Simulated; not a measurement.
## What is wrong with this input? (YOF)

Someone meant to compute YOF with PBE, plane waves and PAW and wrote this input.

```yaml
crystal:
  lattice:
    - [3.83226895, 0.0, 0.0]
    - [0.0, 3.83226895, 0.0]
    - [0.0, 0.0, 5.44665878]
  atoms:
    - { symbol: "Y", position: [0.5, 0.0, 0.71147552], spin: 2.0 }
    - { symbol: "Y", position: [0.0, 0.5, 0.28852448] }
    - { symbol: O, position: [0.0, 0.0, 0.5] }
    - { symbol: O, position: [0.5, 0.5, 0.5] }
    - { symbol: F, position: [0.5, 0.5, 0.0] }
    - { symbol: F, position: [0.0, 0.0, 0.0] }
basis:
  ecutwfc: 420
kpoints:
  mp_grid: { grid: [6, 6, 4] }
hamiltonian:
  xc: pbe
scf:
  occupations: { method: gaussian, width: 0.02 }
output:
  forces: true
  stress: true
  eigenvalues: true
  populations: true
magnetization:
  spin_polarized: false
```

Command:

```bash
dft run input.yaml --threads 1 --pin off --max-ram 2560MiB --backend cpu --events-out ev --progress --plain --runs-dir out
```

Output, shortened:

```text
Error: inconsistent input (magnetization.spin_polarized): false but per-atom `spin:`, `per_species`, `initial_magnetization`, `magnetic_field`, or `spin_locking` is set
```

Task: Name the fault and the cure.

Result: The fault is starting moments without spin polarisation. Moments need two spin channels. The cure is the moments removed, as this run is meant to be without spin (a magnetic crystal would need spin polarisation switched on instead).

The change to the input:

```diff
 crystal:
   atoms:
-    - { symbol: "Y", position: [0.5, 0.0, 0.71147552], spin: 2.0 }
+    - { symbol: "Y", position: [0.5, 0.0, 0.71147552] }
-magnetization:
-  spin_polarized: false
```

With the mended input the run converges and gives a pressure of 3.02 GPa, a largest force of 0.070 eV/Å, a gap on the mesh of 5.15 eV.

The mended run took 3.4 s on 1 thread of Intel(R) Xeon(R) Platinum 8488C (Sapphire Rapids), with other jobs on the host, peak memory 0.42 GiB.